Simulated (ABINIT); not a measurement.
Runs of ABINIT 10.8.3 (patched build) on Ti2Co. Symmetry: Fd-3m, No. 227, cubic system. The conventional cell has a = 6.730 Å, b = 6.730 Å, c = 6.730 Å, α = 90.00°, β = 90.00°, γ = 90.00°. Co (site symmetry -43m) is surrounded by 12 Ti at 2.79 Å and 4 Co at 2.91 Å. Around Ti (site symmetry -3m) lie 6 Ti at 2.38 Å. 

| potentials or basis | cutoff (eV) | fine-grid cutoff | gap on the mesh (eV) | pressure (GPa) | moment (μB) |
| --- | --- | --- | --- | --- | --- |
| PseudoDojo NC SR PBE v0.4.1 standard | 1306 | - | none | 24.0 | 1.63 |
| SG15 NC PBE v1.2 | 816 | - | none | 23.7 | 1.65 |
| JTH PAW PBE v2.0 | 707 | 1306.15 eV | none | (a) | 1.49 |
| PseudoDojo NC SR PBE v0.4 stringent | 1415 | - | none | 23.9 | 1.59 |
| PseudoDojo NC SR PBE v0.5 standard | 1306 | - | none | 24.0 | 1.63 |
| PseudoDojo NC SR PBE v0.5 stringent | 1415 | - | none | 23.9 | 1.59 |
| SPMS NC PBE v1.0 | 816 | - | none | 23.7 | 1.58 |

Alike in all rows: task single point; level PBE; spin collinear, ferromagnetic start; cell as given; k mesh 5 × 5 × 5; smearing fermi-dirac 0.05 eV.

Task: Fill in the values left out.

Result: (a) 24.3.

Caveats: small starting moments can end in a higher magnetic state in this program; the atomic spheres overlap (some runs).

A gap of «none» marks a metal or a gap under the smearing width.

Time and hardware: 7 timed runs behind this (PBE single point; inputs of 6 atoms) took 1.9 to 5.3 min of wall time each (median 5 min), on 4 MPI ranks of Arm Neoverse V2. Launch command: `mpirun --bind-to none -np 4 abinit run.abi > log 2>&1`. The hosts were shared with other jobs.
